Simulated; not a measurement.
Superlattices of relaxed bulk TaC (Fm-3m, 11.20 Å³/atom, gap on the mesh 0.00 eV) and TaN in the same structure; m/n counts planes of the exchanged element, first for TaC. Cell and atoms are relaxed, and the formation energy counts from both relaxed end members.

Theory: DFT PBE, scalar-relativistic, plane waves, PAW.

Plane waves to 420 eV, a k mesh through Γ of 12×12×12 on the computed 6-atom cell and Gaussian smearing (0.10 eV); no spin polarisation.

Start (1/2 along [001]):

```xyz
6
Lattice="0.0000 -3.1371 0.0000 3.1371 0.0000 0.0000 -1.5686 1.5686 6.6549" Properties=species:S:1:pos:R:3 pbc="T T T"
Ta    0.0000    0.0000    0.0000
Ta    1.5686   -1.5686    2.2183
N     0.0000    0.0000    2.2183
C     1.5686   -1.5686    0.0000
Ta    0.0000    0.0000    4.4366
N     1.5686   -1.5686    4.4366
```

Problem. What does the relaxation give?

Solution. The free energy falls by 9 meV/atom.

| Item | Value |
| --- | --- |
| formation energy (meV/atom) | -24.7 |
| volume (Å³/atom) | 10.96 |
| gap on the mesh (eV) | 0 |

Relaxed structure:
```xyz
6
Lattice="0.0000 -3.1371 0.0000 3.1371 0.0000 0.0000 -1.5686 1.5686 6.6849" Properties=species:S:1:pos:R:3 pbc="T T T"
Ta    0.0000    0.0000    0.0000
Ta    1.5686   -1.5686    2.1330
N     0.0000    0.0000    2.2594
C     1.5686   -1.5686    0.0000
Ta    0.0000    0.0000    4.5518
N     1.5686   -1.5686    4.4255
```

Spin-orbit coupling is left out, which matters for the bands of heavy elements. Spin polarisation was left out, and a magnetic state may lie lower.

Small energy differences in metals hang on the k mesh (about 10 mJ/m² or 1 to 2 meV/atom on the mesh of the relaxation).

Time: 93 s on 2 threads of Arm Neoverse V1 (shared host), peak memory 0.56 GiB.